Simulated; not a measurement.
KNbF₆ — electric field gradients

The cell is a Materials Project structure (computed, not necessarily an observed phase).

Space group P4_2/mcm (No. 132); a = 5.2651, c = 9.6203 Å.

```csv
site,Wyckoff,site symmetry,x,y,z
K,2d,-42m,0.5000,0.5000,0.2500
Nb,2a,m.mm,0.0000,0.0000,0.5000
F5,8o,..m,0.1840,0.8160,0.3593
F9,4j,m.2m,0.2605,0.7395,0.0000
```

One atom of each set is listed.

All values are calculated (DFT, r2SCAN, plane waves and PAW, scalar-relativistic, 500 eV cutoff, Γ-centred 4×4×2 k-points, Fermi–Dirac smearing 0.02 eV), not measured.

Conventions: |V_zz| ≥ |V_yy| ≥ |V_xx|, η = (V_xx − V_yy)/V_zz, C_Q = eQV_zz/h.

K-39: I = 3/2, Q = 60.30 mb; ⁹³Nb: I = 9/2, Q = -320.0 mb. Quadrupole moments are those of Pyykkö's year-2017 table.

```tsv
site	atoms	first shell	V_zz (10²¹ V/m²)	η	C_Q (MHz)
K	2	8 F at 2.58–2.99 Å	0.77	0.00	1.12
Nb	2	6 F at 1.93–1.94 Å	-1.54	0.94	11.9
F5	8	1 Nb at 1.93 Å; also 1 K at 2.58 Å	4.37	0.13	–
F9	4	1 Nb at 1.94 Å; also 2 K at 2.99 Å	4.24	0.25	–
```

An axis of threefold or higher order runs through K, so V_zz lies along it and η is zero. At F5 and F9 V_zz points along its bond to Nb (within 3°) in each case.

F has no stable isotope with a ground-state quadrupole moment in the table, so no C_Q is given.

The largest force is 0.8 eV/Å, so the atoms aren't at the calculated equilibrium and relaxing them would move these values. Without spin–orbit coupling (the program notes it for Nb) the gradients can shift by some per cent, and by up to a factor of two, as the program warns. Where η is near 1 the sign of V_zz means little.

The run took 50 s of wall time (50 s of CPU time) and 1.1 GiB at its peak, on 1 thread of Arm Neoverse V1 (aarch64; 8 cores open to the job, memory cap 2.5 GiB, no GPU), a shared host with a load of 0.6 a core.
